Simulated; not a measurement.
## Li2ZnCl4, one structure, two calculations

Cell: a Materials Project structure (computed, not necessarily an observed phase), taken as it stands.

Space group Fd-3m:1 (No. 227); a = 10.2849 Å.

```
site  Wyckoff  site symmetry       x       y       z
  Li      16c           .-3m  0.3750  0.3750  0.1250
  Zn       8b           -43m  0.0000  0.0000  0.5000
  Cl      32e            .3m  0.3783  0.6217  0.1217
```

One atom of each set is listed; the run and its k-mesh use a cell of 14 atoms with edges of 7.27, 7.27, 7.27 Å.

First run. Level of theory: DFT, PBE, plane waves and PAW, scalar-relativistic, 420 eV cutoff, Γ-centred 5×5×5 k-points, Fermi–Dirac smearing 0.02 eV.

```csv
site,V_zz (10²¹ V/m²),η
Li,0.051,0.00
Cl,12.44,0.00
```

Second run. The same atoms and settings, except that the functional is r2SCAN and the cutoff is 500 eV.

(1) Given the first result, estimate the second.

Results:

(1) 

```tsv
site	V_zz	η	change of V_zz
Li	0.051	0.00	0.00
Cl	11.63	0.00	-0.81
```

The largest change of V_zz is on Cl, from 12.44 to 11.63. In per cent, |V_zz| changes by -6 on Cl (all sites that start above 0.5). Sites without a gradient aren't listed.

With these PAW files V_zz is typically within 2 to 3 % of all-electron values, but misses above 10 % occur on Li.

Cost: of two timed runs behind this (inputs of 14 atoms), the shorter took 15 s of wall time and the longer 35 s, on one thread of Arm Neoverse V2. Launch command: `dft run input.yaml --threads 1 --pin off --max-ram 2560MiB --backend cpu --events-out ev --progress --plain --runs-dir out`. The hosts were shared with other jobs. The program was a development build.
